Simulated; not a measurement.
Na2PdC2 (P-3m1) from a database structure, relaxed with r2SCAN, was run in a PAW code under altered settings. All numbers are computed, without spin polarisation but where a row says otherwise.

```
Na Pd C
1.0
     4.43674    0.00000    0.00000
    -2.21837    3.84233    0.00000
     0.00000    0.00000    5.25260
Na Pd C
2 1 2
Direct
  0.33333 0.66667 0.71890
  0.66667 0.33333 0.28110
  0.00000 0.00000 0.00000
  0.00000 0.00000 0.61982
  0.00000 0.00000 0.38018
```

The base run's other keys:
```yaml
kpoints:
  mp_grid: { grid: [6, 6, 4] }
hamiltonian:
  xc: pbe
scf:
  occupations: { method: fixed }
  n_extra_bands: 5
```

It takes 7 iterations with 1763 plane waves at 420 eV and 24 k points, and leaves a mean stress of +1.59 GPa. The gap over this mesh is 0.848 eV. It ran on 4 threads of AMD EPYC (Zen 3), on a shared host.

Outcomes, with energy and stress as changes against the base:
```
                                 setting    outcome  ΔF (meV/atom)  Δ mean stress (GPa)  gap on the mesh (eV)  iterations  wall time
              hamiltonian.dispersion: d4  converged           -101                -0.99                 0.848           7      1.7 s
scf.occupations: methfessel_paxton 0.001  converged            0.0                 0.00                 0.848           7      1.9 s
       scf.occupations: fermi_dirac 0.05  converged            0.0                 0.00                 0.848           7      1.7 s
                      scf.mixing.ndim: 2  converged            0.0                 0.00                 0.848          10      2.1 s
                     hamiltonian.xc: lda  converged              –                -4.40                 0.778           7      1.9 s
         scf.occupations: gaussian 0.001  converged            0.0                 0.00                 0.848           7      1.6 s
      kpoints.mp_grid.shift: [0, 0, 0.5]  converged           -4.2                -0.10                 1.364           7      1.4 s
                        basis.xc_grid: 1  converged            0.0                 0.00                 0.848           7      1.7 s
          crystal.symmetry.detect: false  converged            0.0                 0.00                 0.848           7      6.2 s
         kpoints.mp_grid.grid: [2, 2, 2]  converged           +115                +1.89                 0.619           7      0.9 s
        scf.occupations: fermi_dirac 0.2  converged           -2.0                -0.01                 0.865           7      1.5 s
                    scf.mixing.beta: 1.9    refused              –                    –                     –           –     0.05 s
```
A dash marks a value that wasn't obtained or can't be compared. Stress is positive in compression. The base took 2.1 s.

- hamiltonian.dispersion: d4. The free energy moves by -101 meV an atom, the mean stress by -0.99 GPa and the gap on the mesh by 0.000 eV (to 0.848). D4, pair terms with charge-dependent coefficients and a three-body term, adds to energy, forces and stress after the SCF and leaves the bands alone.
- hamiltonian.xc: lda. The mean stress moves by -4.40 GPa and the gap on the mesh by -0.070 eV (to 0.778). It's another functional on the same cell, so totals aren't comparable.
- kpoints.mp_grid.shift: [0, 0, 0.5]. The free energy moves by -4.2 meV an atom, the mean stress by -0.10 GPa (single components by up to 0.4) and the gap on the mesh by +0.516 eV (to 1.364). The gap changes mostly because other points are sampled; a mesh that misses a band edge overestimates it.
- kpoints.mp_grid.grid: [2, 2, 2]. The free energy moves by +115 meV an atom, the mean stress by +1.89 GPa and the gap on the mesh by -0.229 eV (to 0.619). The mesh is too coarse.
- scf.mixing.beta: 1.9. The program doesn't start. Error: invalid value for `scf.mixing.beta`: must be finite and in (0, 1]; got 1.9

Within 1 meV an atom, 0.1 GPa and 0.005 eV of the base stay: scf.occupations: methfessel_paxton 0.001; scf.occupations: fermi_dirac 0.05; scf.mixing.ndim: 2; scf.occupations: gaussian 0.001; basis.xc_grid: 1; crystal.symmetry.detect: false.

Spin-orbit coupling is left out.
